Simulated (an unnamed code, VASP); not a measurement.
# Two plane-wave programs on HfB

```
CELL_PARAMETERS angstrom
0.00000 2.31000 2.31000
2.31000 0.00000 2.31000
2.31000 2.31000 0.00000
ATOMIC_POSITIONS crystal
Hf 0.50000 0.50000 0.50000
B 0.00000 0.00000 0.00000
```

Alike in both runs: task electric field gradients; functional PBE; k mesh 12 × 12 × 12; occupations fermi-dirac, width 0.03 eV; no spin polarisation.

|  | VASP | unnamed code |
| --- | --- | --- |
| version | VASP 6.6.1 | unnamed code |
| potentials or method | VASP PAW PBE potentials, release 64 (Hf_pv, B) | PAW with the unnamed code's default frozen-core files, scalar-relativistic |
| plane-wave cutoff (eV) | 520 | 600 |
| valence electrons in the cell | 13 | 29 |

|  | VASP | unnamed code | unnamed code less VASP |
| --- | --- | --- | --- |
| Vzz of the field gradient on the site that differs most (V/Å²) | 0.0 | 0.0 | 0.00 |

The two sets of potentials don't hold the same shells in valence. The unnamed code warned: «gradients_without_spin_orbit».

 The runs have no spin-orbit coupling, so splittings on Hf are missing.
